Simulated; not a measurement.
**Calculated field gradients at the nuclei for BaSi2B2O8**

The cell is a structure deposited in the COD whose atoms were relaxed with PBE, the cell held.

```cif
data_BaSi2B2O8
_symmetry_space_group_name_H-M 'Pnma'
_symmetry_Int_Tables_number 62
_cell_length_a 8.1410
_cell_length_b 8.1760
_cell_length_c 9.0380
_cell_angle_alpha 90.000
_cell_angle_beta 90.000
_cell_angle_gamma 90.000
loop_
_atom_site_label
_atom_site_type_symbol
_atom_site_symmetry_multiplicity
_atom_site_Wyckoff_symbol
_atom_site_fract_x
_atom_site_fract_y
_atom_site_fract_z
Ba Ba 4 c 0.3835 0.2500 0.0837
Si Si 8 d 0.0715 0.9332 0.1892
B B 8 d 0.2693 0.0868 0.4120
O21 O 8 d 0.2219 0.9513 0.0715
O29 O 8 d 0.1447 0.9670 0.3548
O37 O 8 d 0.4293 0.0682 0.3395
O45 O 4 c 0.4902 0.7500 0.3141
O49 O 4 c 0.2053 0.2500 0.3793
```

One atom of each set is listed.

All values are calculated (DFT, r2SCAN, plane waves and PAW, scalar-relativistic, 500 eV cutoff, Γ-centred 3×3×3 k-points, Fermi–Dirac smearing 0.02 eV), not measured.

C_Q = eQV_zz/h, which is 24.18 MHz for Q = 1 b and V_zz = 10²¹ V/m²; η = (V_xx − V_yy)/V_zz.

Ba-137: I = 3/2, Q = 236.0 mb; ¹¹B: I = 3/2, Q = 40.59 mb; ¹⁷O: I = 5/2, Q = -25.58 mb. Q values from Pyykkö, Mol. Phys. 116, 1328 (2018).

```csv
site,atoms,first shell,V_zz (10²¹ V/m²),η,C_Q (MHz)
Ba,4,10 O at 2.64–3.19 Å,11.33,0.00,64.7
Si,8,4 O at 1.62–1.64 Å,0.78,0.89,–
B,8,4 O at 1.46–1.50 Å,-0.35,0.59,-0.341
O21,8,"1 B at 1.48 Å, 1 Si at 1.63 Å, angle 131°; also 1 Ba at 2.78 Å",8.90,0.42,-5.50
O29,8,"1 B at 1.50 Å, 1 Si at 1.64 Å, angle 132°; also 2 Ba at 2.73–3.19 Å",8.97,0.41,-5.55
O37,8,"1 B at 1.47 Å, 1 Si at 1.62 Å, angle 141°; also 1 Ba at 2.77 Å",9.75,0.25,-6.03
O45,4,"2 Si at 1.64 Å, angle 132°",7.87,0.31,-4.87
O49,4,"2 B at 1.46 Å, angle 132°; also 2 Ba at 2.64–3.04 Å",9.83,0.40,-6.08
```

At O21, O29, O37, O45 and O49 V_zz runs parallel to the line that joins its two neighbours (within 4°) in each case.

Si has no stable isotope with a ground-state quadrupole moment in the table, so no C_Q is given.

The largest force is 0.4 eV/Å, so the atoms aren't at the calculated equilibrium and relaxing them would move these values. Without spin–orbit coupling (the program notes it for Ba) the gradients can shift by some per cent, and by up to a factor of two, as the program warns.

The run took 4.4 min of wall time (4.4 min of CPU time) and 2.5 GiB at its peak, on 1 thread of Arm Neoverse V1 (aarch64; 8 cores open to the job, memory cap 3.0 GiB, no GPU), a shared host with a load of 0.5 a core.
